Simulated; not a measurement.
Theory: DFT PBE, scalar-relativistic, plane waves, PAW. All cells share a 420 eV cutoff and Γ-centred k meshes spaced at most about 0.3 Å⁻¹ (about 0.25 or finer for metals, 2π included). Spin is collinear.

These are static total energies at zero pressure.

Two relaxed structures of NiCl2:

A. (parallel moments up to 1.4 μB)

```
CELL_PARAMETERS angstrom
0.00000 3.05474 3.05474
3.05474 0.00000 3.05474
3.05474 3.05474 0.00000
ATOMIC_POSITIONS crystal
Ni 0.50000 0.50000 0.50000
Cl 0.25000 0.25000 0.25000
Cl 0.75000 0.75000 0.75000
```

B. (parallel moments up to 1.5 μB)

```
CELL_PARAMETERS angstrom
1.68949 0.97543 6.88584
-1.68949 0.97543 6.88584
0.00000 -1.95086 6.88584
ATOMIC_POSITIONS crystal
Ni 0.00317 0.00317 0.00317
Cl 0.73715 0.73715 0.73715
Cl 0.59298 0.59298 0.59298
```

Problem. Which would you expect to be lower, and how large is the difference?

Solution. B is lower, by 283 meV/atom. A has the fluorite type, space group Fm-3m (No. 225), 19.0 Å³/atom and no gap on its mesh; B has the 3R molybdenite type, space group R3m (No. 160), 22.7 Å³/atom and a gap of 0.14 eV. Counting Cl atoms around Ni (those within 1.25 times the shortest such distance or 1.15 times the sum of covalent radii), A has Ni 8 and B has Ni 6. In A, Ni is surrounded by 8 Cl at 2.65 Å; Cl is surrounded by 4 Ni at 2.65 Å and 6 Cl at 3.05 Å. In B, Ni has 6 Cl at 2.40–2.52 Å; Cl on its first site is surrounded by 3 Ni at 2.40 Å; Cl on its second site is surrounded by 3 Ni at 2.52 Å. Both come from invented guesses. The lowest form computed isn't among them: it has the cadmium chloride type, space group R-3m (No. 166), 23.4 Å³/atom, is reached from a Materials Project cell and lies 0.31 eV/atom below the best shown.

Weakly bound directions are ill-defined at this level, which has no dispersion term (R3m), and this can change margins and order among such cells. Kohn–Sham gaps at this level usually fall short of measured ones. In such compounds of Ni a zero gap at this level may well be an artefact, since no Hubbard U is applied. Another magnetic order may lie lower. Cells relaxed within their symmetry can be saddle points. Some structure types and database cells were kept out of the candidates from the start, so a known form may be missing.
